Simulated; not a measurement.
**InP (F-43m), a vibration from a frozen displacement**

These are results of an electronic-structure code, DFT r2SCAN, scalar-relativistic, plane waves, PAW, not measurements. The runs took a 500 eV cutoff, a Γ-centred 6×6×6 mesh and Gaussian smearing (0.05 eV). No spin polarisation. Energies are free energies at this smearing, counted from the undisturbed cell; pressure is positive in compression.

The undisturbed cell (as given, not relaxed at this level; it stands at 1.7 GPa):

```
In P
1.0
     5.86100    0.00000    0.00000
     0.00000   -5.86100    0.00000
     0.00000    0.00000   -5.86100
In P
4 4
Direct
  0.00000 0.50000 0.50000
  0.50000 0.00000 0.50000
  0.50000 0.50000 0.00000
  0.00000 0.00000 0.00000
  0.75000 0.75000 0.75000
  0.25000 0.25000 0.75000
  0.25000 0.75000 0.25000
  0.75000 0.25000 0.25000
```

Atom 1 (In) is moved by x along the Cartesian unit vector (0.707, -0.707, 0.000); the cell and all other atoms stay fixed. The cell's volume is 201.33 Å³; the moved atoms weigh 114.818 u together and the others 468.349 u. Some rows repeat others by symmetry and weren't run.

| x (Å) | ΔE (meV/cell) | total force on the moved atoms along the move (eV/Å) | pressure (GPa) |
| --- | --- | --- | --- |
| -0.6000 | 1944.16 | 7.2749 | 4.7016 |
| -0.5250 | 1445.11 | 6.0527 | 3.9500 |
| -0.4500 | 1033.39 | 4.9452 | 3.3191 |
| -0.3750 | 700.66 | 3.9442 | 2.8016 |
| -0.3000 | 439.41 | 3.0369 | 2.3903 |
| -0.2250 | 243.18 | 2.2073 | 2.0784 |
| -0.1500 | 106.81 | 1.4377 | 1.8599 |
| -0.0750 | 26.51 | 0.7087 | 1.7307 |
| 0.0000 | 0.00 | 0.0000 | 1.6879 |
| 0.0750 | 26.51 | -0.7087 | 1.7307 |
| 0.1500 | 106.81 | -1.4377 | 1.8599 |
| 0.2250 | 243.18 | -2.2073 | 2.0784 |
| 0.3000 | 439.41 | -3.0369 | 2.3903 |
| 0.3750 | 700.66 | -3.9442 | 2.8016 |
| 0.4500 | 1033.39 | -4.9452 | 3.3191 |
| 0.5250 | 1445.11 | -6.0527 | 3.9500 |
| 0.6000 | 1944.16 | -7.2749 | 4.7016 |

What frequency belongs to this motion?

The force constant is k = −dF/dx = 9.449 eV/Å², from the parabola through x = -0.0750, 0 and 0.0750. In every cell the moved atoms swing against the rest, so the mass is μ = m₁m₂/(m₁ + m₂) = 92.212 u, and ν̃ = 521.5 cm⁻¹ × √(|k|/μ) = 167 cm⁻¹, at this cell's pressure of 1.7 GPa. The pattern needn't be a normal mode: ν̃² is then a weighted mean of the squared nonzero frequencies at the zone centre of this cell, taken without macroscopic field, so it lies between the lowest and the highest of them.

How far does the harmonic law reach?

At x = -0.600 Å, kx²/2 = 1700.79 meV against the computed 1944.16 meV (+14.3 %): the well stiffens in this direction at large amplitude.

The pressure changes with x². What does that say about the frequency under compression?

With E = k(V)x²/2, k ∝ V^(−2γ) and x scaling with the cell as V^(1/3), P − P0 = −∂E/∂V = (2γ − 2/3) ΔE/V. At x = 0.1500 Å, V(P − P0) = 201.33 × 0.17196 / 160.2 eV = 216.09 meV and ΔE = 106.81 meV, so γ = 1/3 + V(P − P0)/(2ΔE) = 1.34. This is the Grüneisen parameter of the motion under uniform scaling of the cell: shrinking the cell evenly by 1 % in volume raises the frequency by about 1.34 %.

Cost: 9 runs of about 15 core-minutes in all, on Arm Neoverse V2 (shared hosts).

The restoring force comes from the directional In–P bonds. This displacement shortens one of the moved atom's four bonds and stretches another, while the other two turn sideways to first order. The steeper repulsion in the shortened bond probably outweighs the softening of the stretched one, which would explain why the force per displacement grows steadily with amplitude.

The 167 cm⁻¹ lies well below the familiar zone-centre optical modes of InP, and this is no sign of weak bonds. Moving one heavy In atom in this cell also draws in folded zone-boundary vibrations, including acoustic ones in which In carries much of the motion.

The positive Grüneisen parameter likewise weights stiff modes most heavily, so it doesn't conflict with the known softening of transverse acoustic zone-boundary modes under pressure in tetrahedral semiconductors. Nor does the even energy curve rule out cubic anharmonicity: tetrahedral symmetry cancels that term along this direction but allows it along a bond.
